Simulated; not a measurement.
# HfPd (Pm-3m): a series of runs

Aim: see how the results for HfPd move with the level of theory and the settings. Levels: LDA, PBEsol, RPBE. Tasks: relaxation of cell and atoms.

Program: an electronic-structure code. These are calculated values, not measurements. Logs are shortened: lines on timing, memory, paths and dates and some standing lists are left out, and cuts for length are marked.

### 1 The crystal as given

The structure is cubic, space group Pm-3m (No. 221). The conventional cell has a = 3.306 Å, b = 3.306 Å, c = 3.306 Å, α = 90.00°, β = 90.00°, γ = 90.00°. Hf (site symmetry m-3m) has 8 Pd at 2.86 Å as nearest neighbours. Around Pd (site symmetry m-3m) lie 8 Hf at 2.86 Å.

The cell comes from a database or a generator and needn't be the stable form of this composition.

### 2 Relaxation of cell and atoms, LDA

The input, input.yaml:

```yaml
crystal:
  lattice:
    - [3.30558441, 0.0, 0.0]
    - [0.0, 3.30558441, 0.0]
    - [0.0, 0.0, 3.30558441]
  atoms:
    - { symbol: Hf, position: [0.0, 0.0, 0.0] }
    - { symbol: Pd, position: [0.5, 0.5, 0.5] }
hamiltonian:
  xc: lda
  pseudopotentials: { kind: paw }
kpoints:
  mp_grid: { grid: [8, 8, 8] }
scf:
  occupations: { method: fermi_dirac, width: 0.05 }
output:
  forces: true
  stress: true
  write_density: true
  write_potential: true
  elf: true
  volumetric_format: npy
relax:
  f_tol: 0.01
  max_steps: 40
  cell: { stress_tol: 0.05 }
```

Potentials or basis: built-in PAW.

On the command line:

```
$ dft run input.yaml --threads 2 --pin off --max-ram 5632MiB --backend cpu --events-out ev --progress --plain --runs-dir out
```

The program printed:

```text
Warning: RAYON_NUM_THREADS=2 ignored (pool sized by the plan → 2); use --threads N
Engine: dft, x86_64-unknown-linux-gnu
Pseudopotentials: kind: paw
Pseudopotential: Hf, paw, valence charge 26, recommended cutoff 420 eV (normal), Hf.paw
Pseudopotential: Pd, paw, valence charge 18, recommended cutoff 420 eV (normal), Pd.paw
Functional definition: SPW92
  exchange = slater_x
  correlation = pw_c
Crystal: 2 atoms, lattice volume = 36.120 Å³
Basis set: ecut = 420 eV, 739 PW (Γ)
Bands: 27, of which v1, the nominal top of the filled ones, is band 22 counted from 1 (21 counted from 0)
Symmetry: 48 space group operations
Space group: Pm-3m (ITA 221), of the structure as read, at distance tolerance 3.3e-5 Å
k-points: 35 of 512
Non-local potential: Hf, projectors of the file, l = 0: 3, l = 1: 2, l = 2: 2, l = 3: 3
Non-local potential: Pd, projectors of the file, l = 0: 2, l = 1: 2, l = 2: 2, l = 3: 1
PAW form: soft (Blöchl's): semilocal exchange-correlation on the pseudo side does not see the compensation charge
PAW frozen core: Hf, regenerated for the run's functional, and the local potential with it (the file was generated under x = pbe(κ = 0.804, μ = 0.2195149727645171), c = pbe(β = 0.06672455060314922))
PAW frozen core: Pd, regenerated for the run's functional, and the local potential with it (the file was generated under x = pbe(κ = 0.804, μ = 0.2195149727645171), c = pbe(β = 0.06672455060314922))
PAW one-centre angular grid: Hf, 590 points (default); XC on 64 Gauss nodes
PAW one-centre angular grid: Pd, 590 points (default); XC on 64 Gauss nodes
Initial density: superposition of atomic densities (neutral atoms: chi_scale 0, normalization atom), corrected by the library's trained network
Initial wavefunctions: pseudopotential atomic-orbital guess
Functional: x = slater, c = lda
SCF iter   1: F=—  HF=-22322.674927 eV  |F-HF|=—  |Δ(HF+E_count)|=         —  Δρ=9.62e-3  dr2=3.64e-2  ethr=1.77e-3  ⟨swp⟩=5.7  Hψ=3645  notcnv=0
preconditioner: auto → Kerker (q_TF=auto, 2.820 Å⁻¹)  [metal: Δε(μ)=0.078 eV  Ē_g=15.080 eV  σ=0.050 eV  W_gap=0.36  n_scr=18 (ndim 8)  ℏωp=36.0 eV  f_vac=0.000  D(μ)=1.64/eV (n_scr^D=18)]
SCF iter   2: F=—  HF=-22322.670575 eV  |F-HF|=—  |Δ(HF+E_count)|=   4.35e-3  Δρ=4.03e-3  dr2=5.93e-3  ethr=8.27e-5  ⟨swp⟩=1.4  Hψ=1258  notcnv=0
SCF iter   3: F=—  HF=-22322.669812 eV  |F-HF|=—  |Δ(HF+E_count)|=   7.63e-4  Δρ=9.04e-4  dr2=3.17e-4  ethr=1.35e-5  ⟨swp⟩=2.4  Hψ=1297  notcnv=0
SCF iter   4: F=—  HF=-22322.669745 eV  |F-HF|=—  |Δ(HF+E_count)|=   6.75e-5  Δρ=3.90e-4  dr2=5.78e-5  ethr=7.20e-7  ⟨swp⟩=2.2  Hψ=1452  notcnv=0
SCF iter   5: F=—  HF=-22322.669723 eV  |F-HF|=—  |Δ(HF+E_count)|=   2.22e-5  Δρ=1.40e-4  dr2=8.74e-6  ethr=1.31e-7  ⟨swp⟩=2.7  Hψ=1770  notcnv=0
SCF iter   6: F=—  HF=-22322.669720 eV  |F-HF|=—  |Δ(HF+E_count)|=   2.93e-6  Δρ=2.88e-5  dr2=3.26e-7  ethr=1.99e-8  ⟨swp⟩=2.0  Hψ=1417  notcnv=0
SCF iter   7: F=-22322.669719 eV  HF=-22322.669719 eV  |F-HF|=2.11e-9  |Δ(HF+E_count)|=   3.33e-7  Δρ=6.67e-6  dr2=6.83e-9  ethr=2.27e-10  ⟨swp⟩=8.7  Hψ=7083  notcnv=0
SCF 1 converged in 7 iterations: F = -22322.669719 eV  dr2 = 6.83e-9
  Residual-converged pass: ⟨swp⟩=1.1  Hψ=1087  notcnv=0  max |occ|·‖R‖ = 7.0e-9 eV (tolerance 1.0e-8 eV)  dr2=6.83e-9  dr2_onsite=7.07e-9  max |Δocc| = 5.9e-11
relax step   1: F+E_penalty+E_count = -22322.66971941 eV  Δ(F+E_penalty+E_count) = +0.000e0 eV  max|allowed force component| = 2.524e-28 eV/Å  Δτ_max = 0.0000 Å  P = -7.265 GPa  Ω = 36.120 Å³  (7 SCF iters, dr2 threshold 1.00e-7 eV, accepted)
Crystal: 2 atoms, lattice volume = 31.091 Å³
Basis set: ecut = 420 eV, 619 PW (Γ)
Initial density: handed on by an earlier stage of this run
Initial wavefunctions: those handed on with the density
SCF iter   1: F=—  HF=-22322.810052 eV  |F-HF|=—  |Δ(HF+E_count)|=         —  Δρ=5.94e-2  dr2=2.00e0  ethr=3.10e-3  ⟨swp⟩=4.5  Hψ=3488  notcnv=0
preconditioner: auto → Kerker (q_TF=auto, 2.891 Å⁻¹)  [metal: Δε(μ)=0.023 eV  Ē_g=15.681 eV  σ=0.050 eV  W_gap=0.11  n_scr=18 (ndim 8)  ℏωp=38.8 eV  f_vac=0.000  D(μ)=2.84/eV (n_scr^D=32)]
SCF iter   2: F=—  HF=-22322.595226 eV  |F-HF|=—  |Δ(HF+E_count)|=   2.15e-1  Δρ=3.05e-2  dr2=5.83e-1  ethr=3.10e-3  ⟨swp⟩=1.9  Hψ=1332  notcnv=0
[... 25 lines left out ...]
Crystal: 2 atoms, lattice volume = 34.521 Å³
iter 1 solved again at ethr=1.22e-5 eV; its pass at ethr=3.10e-3 eV (dr2=5.36e-3 eV) is discarded
SCF iter   1: F=—  HF=-22322.708287 eV  |F-HF|=—  |Δ(HF+E_count)|=         —  Δρ=2.89e-3  dr2=5.52e-3  ethr=1.22e-5  ⟨swp⟩=1.0  Hψ=3597  notcnv=0
preconditioner: auto → Kerker (q_TF=auto, 2.841 Å⁻¹)  [metal: Δε(μ)=0.052 eV  Ē_g=15.237 eV  σ=0.050 eV  W_gap=0.25  n_scr=18 (ndim 8)  ℏωp=36.9 eV  f_vac=0.000  D(μ)=1.80/eV (n_scr^D=18)]
SCF iter   2: F=—  HF=-22322.707653 eV  |F-HF|=—  |Δ(HF+E_count)|=   6.34e-4  Δρ=1.43e-3  dr2=1.51e-3  ethr=1.22e-5  ⟨swp⟩=1.0  Hψ=945  notcnv=0
SCF iter   3: F=—  HF=-22322.707384 eV  |F-HF|=—  |Δ(HF+E_count)|=   2.69e-4  Δρ=3.54e-4  dr2=9.38e-5  ethr=3.44e-6  ⟨swp⟩=1.4  Hψ=975  notcnv=0
SCF iter   4: F=—  HF=-22322.707356 eV  |F-HF|=—  |Δ(HF+E_count)|=   2.80e-5  Δρ=1.57e-4  dr2=7.57e-6  ethr=2.13e-7  ⟨swp⟩=2.0  Hψ=1654  notcnv=0
SCF iter   5: F=—  HF=-22322.707349 eV  |F-HF|=—  |Δ(HF+E_count)|=   7.05e-6  Δρ=5.38e-5  dr2=5.93e-7  ethr=1.72e-8  ⟨swp⟩=2.5  Hψ=1701  notcnv=0
SCF iter   6: F=-22322.707349 eV  HF=-22322.707349 eV  |F-HF|=2.43e-8  |Δ(HF+E_count)|=   1.45e-8  Δρ=1.02e-5  dr2=2.47e-8  ethr=4.55e-10  ⟨swp⟩=8.1  Hψ=6273  notcnv=0
SCF 4 converged in 6 iterations: F = -22322.707349 eV  dr2 = 2.47e-8
  Residual-converged pass: ⟨swp⟩=1.0  Hψ=1086  notcnv=0  max |occ|·‖R‖ = 7.0e-9 eV (tolerance 1.0e-8 eV)  dr2=2.47e-8  dr2_onsite=1.52e-8  max |Δocc| = 3.1e-10
relax step   4: F+E_penalty+E_count = -22322.70734890 eV  Δ(F+E_penalty+E_count) = -9.960e-4 eV  max|allowed force component| = 8.217e-30 eV/Å  Δτ_max = 0.0000 Å  P = +0.093 GPa  Ω = 34.521 Å³  energy of the carried Pulay correction = +3.751e-4 eV  (6 SCF iters, dr2 threshold 2.00e-7 eV, accepted)
Crystal: 2 atoms, lattice volume = 34.539 Å³
iter 1 solved again at ethr=5.40e-8 eV; its pass at ethr=3.10e-3 eV (dr2=2.38e-5 eV) is discarded
SCF iter   1: F=—  HF=-22322.707348 eV  |F-HF|=—  |Δ(HF+E_count)|=         —  Δρ=1.94e-4  dr2=2.48e-5  ethr=5.40e-8  ⟨swp⟩=1.0  Hψ=3486  notcnv=0
preconditioner: auto → Kerker (q_TF=auto, 2.841 Å⁻¹)  [metal: Δε(μ)=0.069 eV  Ē_g=15.235 eV  σ=0.050 eV  W_gap=0.33  n_scr=18 (ndim 8)  ℏωp=36.8 eV  f_vac=0.000  D(μ)=1.66/eV (n_scr^D=18)]
SCF iter   2: F=—  HF=-22322.707347 eV  |F-HF|=—  |Δ(HF+E_count)|=   6.12e-7  Δρ=9.61e-5  dr2=6.79e-6  ethr=5.40e-8  ⟨swp⟩=1.0  Hψ=945  notcnv=0
SCF iter   3: F=—  HF=-22322.707350 eV  |F-HF|=—  |Δ(HF+E_count)|=   2.57e-6  Δρ=2.16e-5  dr2=3.51e-7  ethr=1.54e-8  ⟨swp⟩=1.4  Hψ=976  notcnv=0
SCF iter   4: F=—  HF=-22322.707350 eV  |F-HF|=—  |Δ(HF+E_count)|=   5.55e-8  Δρ=1.02e-5  dr2=2.07e-8  ethr=7.97e-10  ⟨swp⟩=2.1  Hψ=1687  notcnv=0
iter 5 did not close the SCF: its close was put off for the readings that it lacked (scf_convergence_deferred on its scf_iter line)
SCF iter   5: F=-22322.707350 eV  HF=-22322.707350 eV  |F-HF|=1.92e-9  |Δ(HF+E_count)|=   3.36e-8  Δρ=3.51e-6  dr2=2.52e-9  ethr=4.71e-11  ⟨swp⟩=2.4  Hψ=1640  notcnv=0
SCF iter   6: F=-22322.707350 eV  HF=-22322.707350 eV  |F-HF|=1.24e-10  |Δ(HF+E_count)|=  4.87e-10  Δρ=7.63e-7  dr2=1.51e-10  ethr=5.73e-12  ⟨swp⟩=4.9  Hψ=5405  notcnv=0
SCF 5 converged in 6 iterations: F = -22322.707350 eV  dr2 = 1.51e-10
relax step   5: F+E_penalty+E_count = -22322.70734993 eV  Δ(F+E_penalty+E_count) = -1.034e-6 eV  max|allowed force component| = 1.432e-28 eV/Å  Δτ_max = 0.0000 Å  P = +0.002 GPa  Ω = 34.539 Å³  energy of the carried Pulay correction = +3.708e-4 eV  (6 SCF iters, dr2 threshold 2.18e-8 eV, accepted)
Initial wavefunctions: pseudopotential atomic-orbital guess (no wavefunctions were taken with the density)
iter 1 solved again at ethr=2.26e-8 eV; its pass at ethr=3.10e-3 eV (dr2=9.93e-6 eV) is discarded
SCF iter   1: F=—  HF=-22322.706989 eV  |F-HF|=—  |Δ(HF+E_count)|=         —  Δρ=4.63e-5  dr2=9.37e-8  ethr=2.26e-8  ⟨swp⟩=3.7  Hψ=6365  notcnv=0
preconditioner: auto → Kerker (q_TF=auto, 2.841 Å⁻¹)  [metal: Δε(μ)=0.068 eV  Ē_g=15.235 eV  σ=0.050 eV  W_gap=0.32  n_scr=18 (ndim 8)  ℏωp=36.8 eV  f_vac=0.000  D(μ)=1.67/eV (n_scr^D=18)]
SCF iter   2: F=—  HF=-22322.706985 eV  |F-HF|=—  |Δ(HF+E_count)|=   3.70e-6  Δρ=2.94e-5  dr2=1.11e-7  ethr=2.13e-10  ⟨swp⟩=2.9  Hψ=1891  notcnv=0
SCF iter   3: F=—  HF=-22322.706985 eV  |F-HF|=—  |Δ(HF+E_count)|=   3.10e-8  Δρ=1.71e-5  dr2=2.93e-8  ethr=2.13e-10  ⟨swp⟩=2.1  Hψ=1444  notcnv=0
SCF iter   4: F=—  HF=-22322.706985 eV  |F-HF|=—  |Δ(HF+E_count)|=   4.67e-9  Δρ=2.03e-6  dr2=8.97e-10  ethr=6.65e-11  ⟨swp⟩=2.3  Hψ=1584  notcnv=0
SCF iter   5: F=—  HF=-22322.706985 eV  |F-HF|=—  |Δ(HF+E_count)|=  8.00e-11  Δρ=4.21e-7  dr2=3.52e-11  ethr=2.04e-12  ⟨swp⟩=2.0  Hψ=1640  notcnv=0
SCF iter   6: F=-22322.706985 eV  HF=-22322.706985 eV  |F-HF|=3.64e-12  |Δ(HF+E_count)|=  1.82e-11  Δρ=1.25e-7  dr2=1.61e-12  ethr=1.00e-12  ⟨swp⟩=5.8  Hψ=4393  notcnv=0
SCF 6 converged in 6 iterations: F = -22322.706985 eV  dr2 = 1.61e-12
relax step   6: F+E_penalty+E_count = -22322.70698511 eV  Δ(F+E_penalty+E_count) = +3.648e-4 eV  max|allowed force component| = 2.971e-29 eV/Å  Δτ_max = 0.0000 Å  P = +0.003 GPa  Ω = 34.539 Å³  stress off target by 2.85e-3 GPa  SCF on the basis re-selected at this cell (its energy is not comparable with the rows above)  (6 SCF iters)
basis re-selected at this cell: Δ(F+E_penalty+E_count) = +3.648e-4 eV, ΔP = +0.001 GPa vs the last step (what re-selecting the basis moved, of the pressure what is left beyond the Pulay correction that the steps carried, after the strain that the cell walked since its last selection, with what the two solves' SCF thresholds leave and, on support functions, any second-order correction that the steps lacked; it is no measure of the basis error at this ecutwfc). This SCF's stress stands 2.85e-3 GPa from its target on what of the cell is left free (relax.cell.stress_tol is 5.00e-2 GPa) and its largest allowed force component is 2.97e-29 eV/Å (relax.f_tol is 1.00e-2 eV/Å): within both
SCF converged after 6 iterations
Free energy (F): -22322.706985 eV
Harris-Foulkes:  -22322.706985 eV  (|F-HF|=3.64e-12)
Internal energy: -22322.692830 eV  (E = F + TS)
E sigma→0 (E₀):  -22322.699907 eV
Entropy (-TS):   -0.014155 eV (-7.078 meV/atom)
Fermi energy:    21.771625 eV
--- Per-component energies (eV) ---
  E_band       = -48.294671
  E_kinetic    = 940.669615
  E_local      = -6515.049333  (includes V_loc(G=0)·N_el)
  E_nonlocal   = -1011.875766
  E_hartree    = 2968.070792
  E_xc         = -467.264563
  E_vxc        = -480.491284  (∫ρ·V_xc dr)
  E_paw        = -10308.185080  (= ΣΔE_a)
  E_vpaw       = 1082.310339  (= ΣTr[D̂ρ^β])
  E_aug_tail   = 0.000178  (compensation charges beyond the density's cutoff)
  E_ewald      = -7932.196649
  E_core_change = 3.137976  (= ΣΔE_core)
  E_smearing   = -0.014155  (= −TS)
  E_closure    = 0.000000  (closes the sum)
  Σ components = -22322.706985   (vs F -22322.706985, Δ=0.00e0)
--- Forces (eV/Å), atoms counted from 1 ---
  atom   1  Hf     0.00000000     0.00000000     0.00000000
  atom   2  Pd     0.00000000    -0.00000000    -0.00000000
  max |Σ_I F_I| component: 5.84e-29 eV/Å
--- Stress (GPa, compression-positive) ---
        0.002847       0.000000      -0.000000
        0.000000       0.002847      -0.000000
       -0.000000      -0.000000       0.002847
  P = ⅓ Tr σ = 0.0028 GPa (0.028 kbar)
--- Band table (eV; the first three rows and the last of 35) ---
  k-point 0: bands = ["-63.2488", "-40.5096", "-29.0197", "-29.0197", "-29.0197", "-9.0299", "-9.0299", "-9.0299", "9.4992", "9.4992", "9.4992", "9.5065", "9.5065", "9.5065", "9.5238", "13.6112", "16.3029", "16.3029", "18.4615", "18.4615", "18.4615", "22.6360", "22.6360", "26.5361", "26.5361", "26.5361", "29.4125"]
  k-point 1: bands = ["-63.2485", "-40.5077", "-29.0241", "-29.0191", "-29.0191", "-9.0837", "-9.0270", "-9.0270", "9.4962", "9.5004", "9.5004", "9.5007", "9.5078", "9.5078", "9.5216", "13.9317", "16.4279", "16.4960", "18.4345", "18.4345", "18.5166", "22.3995", "22.7078", "25.5449", "25.5449", "26.4059", "28.4295"]
  k-point 2: bands = ["-63.2479", "-40.5030", "-29.0347", "-29.0179", "-29.0179", "-9.2114", "-9.0201", "-9.0201", "9.4875", "9.4890", "9.5002", "9.5002", "9.5145", "9.5145", "9.5165", "14.8248", "16.7700", "16.9614", "18.3779", "18.3779", "18.6554", "21.7948", "22.5869", "24.1819", "24.1819", "26.0907", "27.0823"]
  k-point 34: bands = ["-63.2438", "-40.4671", "-29.0465", "-29.0465", "-29.0465", "-9.3081", "-9.3081", "-9.3081", "9.4912", "9.4912", "9.4912", "9.4981", "9.5235", "9.5235", "9.5235", "17.5473", "17.5473", "17.5473", "19.5666", "19.5666", "19.5666", "19.6135", "19.6135", "26.8295", "27.5445", "27.5445", "30.0581"]
--- Relaxed structure (5 steps of the walk, 4 accepted, 1 SCFs on fresh bases) ---
  F+E_penalty+E_count = -22322.70698511 eV   max|allowed force component| = 2.971e-29 eV/Å   (the final SCF, on the basis selected at the relaxed cell)
  cell:  # Å, volume = 34.5390 Å³
    - [3.256640485374691, 3.6111186457260667e-35, 4.513898307157583e-34]
    - [-2.80864783556472e-35, 3.256640485374691, 6.419766481290786e-35]
    - [4.513898307157583e-34, 0.0, 3.256640485374691]
  atoms:
    - { symbol: Hf, position: [-2.119592620423838e-46, -4.415817959216329e-48, -2.2079089796081645e-48] }
    - { symbol: Pd, position: [0.5000000000000001, 0.5000000000000001, 0.5000000000000001] }
```

Run time: 2.6 s. Hardware: 2 threads of AMD EPYC 9R45 (Zen 5), shared host; peak memory 0.41 GiB.

What came out:

- Free energy: -22322.7070 eV
- Relaxed volume: 17.27 Å³/atom
- Relaxed cell: a = 3.257 Å, b = 3.257 Å, c = 3.257 Å, α = 90.00°, β = 90.00°, γ = 90.00°
- Space group after relaxing (to 0.05 Å): Pm-3m (No. 221)
- Energy gained by relaxing: 18.6 meV/atom
- Ionic steps: 5
- Pressure after relaxing: 0.0 GPa
- Band gap on the k mesh: none (metal or under the smearing width)

The path:
| step | energy change (eV) | largest force (eV/Å) | volume (Å³) |
| --- | --- | --- | --- |
| 1 | 0.0000 | 0.0000 | 36.12 |
| 2 | -0.0366 | 0.0000 | 34.78 |
| 3 | -0.0376 | 0.0000 | 34.52 |
| 4 | -0.0376 | 0.0000 | 34.54 |
| 5 | -0.0373 | 0.0000 | 34.54 |

Final structure:
```xyz
2
Lattice="3.2566 0.0000 0.0000 0.0000 3.2566 0.0000 0.0000 0.0000 3.2566" Properties=species:S:1:pos:R:3 pbc="T T T"
Hf    0.0000    0.0000    0.0000
Pd    1.6283    1.6283    1.6283
```

Caveat: the plane-wave basis is chosen anew once the cell has moved, so the energies of steps on either side of that aren't comparable; the PAW data sets come from PBE, with cores solved anew for the run's functional, which leaves a small shift of forces and pressure. The run has no spin-orbit coupling, so splittings on Hf are missing.

(Continued in part 2 of 2.)
